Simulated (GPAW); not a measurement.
A run of GPAW 26.7.0 is set up as follows.

run.py

```python
import numpy as np
from ase import Atoms
from ase.dft.bandgap import bandgap
from ase.io import write
from gpaw import GPAW, PW
from gpaw.response.df import DielectricFunction

atoms = Atoms(['Ba', 'O'],
              cell=[[0.0, 2.7682124513, 2.7682124513],
                    [2.7682124513, 0.0, 2.7682124513],
                    [2.7682124513, 2.7682124513, 0.0]],
              scaled_positions=[[0.0, 0.0, 0.0],
                                [0.5, 0.5, 0.5]],
              pbc=True)

calc = GPAW(mode=PW(600),
            xc='PBE',
            kpts={'size': (7, 7, 7), 'gamma': True},
            occupations={'name': 'fermi-dirac', 'width': 0.001},
            nbands=16,
            convergence={'density': 1e-06},
            maxiter=150,
            txt='gpaw.txt')
atoms.calc = calc
energy = atoms.get_potential_energy()
calc.write('gs.gpw')
write('result.traj', atoms)
print(f'Energy: {energy:.6f} eV')
print('Fermi level:', round(calc.get_fermi_level(), 4), 'eV')
print(f'Gap: {bandgap(calc)[0]:.4f} eV, direct: {bandgap(calc, direct=True)[0]:.4f} eV')

for size in [(21, 21, 21)]:
    name = 'x'.join(str(n) for n in size)
    dense = calc.fixed_density(kpts={'size': size, 'gamma': True},
                               nbands=34, convergence={'bands': 28, 'eigenstates': 1e-7},
                               update_fermi_level=True, txt=f'dense-{name}.txt')
    dense.write(f'{name}.gpw', mode='all')
    df = DielectricFunction(f'{name}.gpw', frequencies=np.array([0.0]), hilbert=False, eta=0.001,
                            ecut=80, nbands=28, intraband=False, txt=f'df-{name}.txt')
    for xc in ['RPA']:
        for direction in ['x', 'y', 'z', [0, 1, 1], [1, 0, 1], [1, 1, 0]]:
            e0, e = df.get_macroscopic_dielectric_constant(xc=xc, direction=direction)
            print(f'{name} {xc} {direction}: {e0:.4f} without, {e:.4f} with local fields')
```

Potentials or basis: GPAW PAW data sets (gpaw-data 1.2.1), pw.

Run with:

```sh
$ OMP_NUM_THREADS=1 python run.py
```

What does it give for the electronic dielectric tensor (diagonal)?

4.02.

Estimate the band gap on the k mesh.

2.13 eV, indirect (least direct gap 2.28 eV).

Electronic dielectric tensor:
```
4.02 0.00 0.00
0.00 4.02 0.00
0.00 0.00 4.02
```

Caveat: the long-wavelength limit can be off by a per cent or two; spin-orbit coupling is left out, which moves the levels of the heavy elements; an odd mesh through Γ misses points on the zone boundary, where band edges often lie.

Timing: the GPAW run behind this (2 atoms in its input) needed 5.4 min on one thread of Arm Neoverse V1. The host was shared with other jobs.
